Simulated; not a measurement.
**PbI2: a single-point run**

Wanted: a converged single-point run for PbI2, and a check of what comes out. The structure is shown as the input types it.

Computed with an electronic-structure code (density functional or hybrid calculation with the settings of its input, plane waves (as first typed), unless a step's input says otherwise).

4 further runs of the same task are left out: 3 that didn't finish, 1 set aside as unsound or not needed.

### 1 The system as given

The structure is trigonal, space group R-3m (No. 166). Conventional cell: a = 4.564 Å, b = 4.564 Å, c = 21.236 Å, α = 90.00°, β = 90.00°, γ = 120.00°. Pb (site symmetry -3m) has 6 I at 3.24 Å as nearest neighbours. Around I (site symmetry 3m) lie 3 Pb at 3.24 Å.

Coordinates:

```
Pb I
1.0
     2.28194    1.31748    7.07857
    -2.28194    1.31748    7.07857
     0.00000   -2.63496    7.07857
Pb I
1 2
Direct
  0.00000 0.00000 0.00000
  0.24493 0.24493 0.24493
  0.75507 0.75507 0.75507
```

### 2 Input and run

input.yaml reads:

```yaml
crystal:
  lattice:
    - [2.2819410593, 1.3174792847, 7.0785705109]
    - [-2.2819410593, 1.3174792847, 7.0785705109]
    - [0.0, -2.6349585698, 7.0785705108]
  atoms:
    - { symbol: Pb, position: [0.0, 0.0, 0.0] }
    - { symbol: I, position: [0.244926684, 0.244926684, 0.244926684] }
    - { symbol: I, position: [0.755073316, 0.755073316, 0.755073316] }
kpoints:
  mp_grid: { grid: [4, 4, 4] }
hamiltonian:
  xc: r2scan
scf:
  occupations: { method: fixed }
  n_extra_bands: 4
  max_iter: 74
output:
  forces: true
  stress: true
  eigenvalues: true
basis:
  ecutwfc: 120
```

Command:

```console
> dft run input.yaml --threads 4 --pin off --max-ram 3686MiB --backend cpu --events-out ev --progress --plain --runs-dir out
```

Q: Will this input give a usable result? If not, why, and what should change?

The program finished normally, with warnings (cutoff below recommended). It gives a largest force of 2.7 eV/Å, which is large; a structure far from rest gives such values too, whatever the setting.

Look at the input: basis.ecutwfc is 120. With so few plane waves the basis is incomplete by a wide margin. The potentials' recommended cutoff is 500 eV.

The test: delete basis.ecutwfc (the default then holds).

Time and hardware: of two timed runs behind this (inputs of 3 atoms), the shorter took 2 s of wall time and the longer 5.2 s, on 4 threads (processor not recorded). Of these: r2SCAN single point, 5.2 s. The program was a development build.
